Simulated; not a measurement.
Crystal: Ti2O.

```xyz
3
Lattice="2.9194 0.0000 0.0000 -1.4597 2.5283 0.0000 0.0000 0.0000 4.7130" Properties=species:S:1:pos:R:3 pbc="T T T"
Ti    0.0000    1.6855    3.3993
Ti    1.4597    0.8428    1.3137
O     0.0000    0.0000    0.0000
```

* Program: an electronic-structure code
* Task: relaxation of cell and atoms
* Functional: PBEsol
* Potentials or basis: all-electron LAPW, scalar-relativistic
* Basis error allowed: 0.002 eV/atom
* k mesh: 10 × 10 × 6
* Occupations: fermi-dirac, width 0.05 eV
* Spin: no spin polarisation

At the start: volume 11.60 Å³/atom.

Task: Where does the relaxation end?

Result: Over 6 steps the energy falls by 33.8 meV/atom and the volume is 11.89 Å³/atom (+2.5 %); space group P-3m1 (No. 164, to 0.05 Å).

Step by step:
```tsv
step	energy change (eV)	largest force (eV/Å)	volume (Å³)
1	0.0000	1.3306	34.79
2	-0.0735	0.0785	36.50
3	-0.1003	0.0186	35.78
4	-0.1013	0.0177	35.66
5	-0.1013	0.0033	35.67
6	-0.1013	0.0033	35.67
```

Final structure:
```
CELL_PARAMETERS angstrom
2.95311 0.00000 0.00000
-1.47655 2.55747 0.00000
0.00000 0.00000 4.72273
ATOMIC_POSITIONS crystal
Ti 0.33333 0.66667 0.73746
Ti 0.66667 0.33333 0.26254
O 0.00000 0.00000 0.00000
```

The PBEsol cell relaxation behind this (3 atoms in its input) took 40 s of wall time on 2 threads of Arm Neoverse V2, with a peak memory of 0.46 GiB. Launch command: `dft run input.yaml --threads 2 --pin off --max-ram 8192MiB --backend cpu --events-out ev --progress --plain --runs-dir out`. The host was shared with other jobs. The program was a development build.
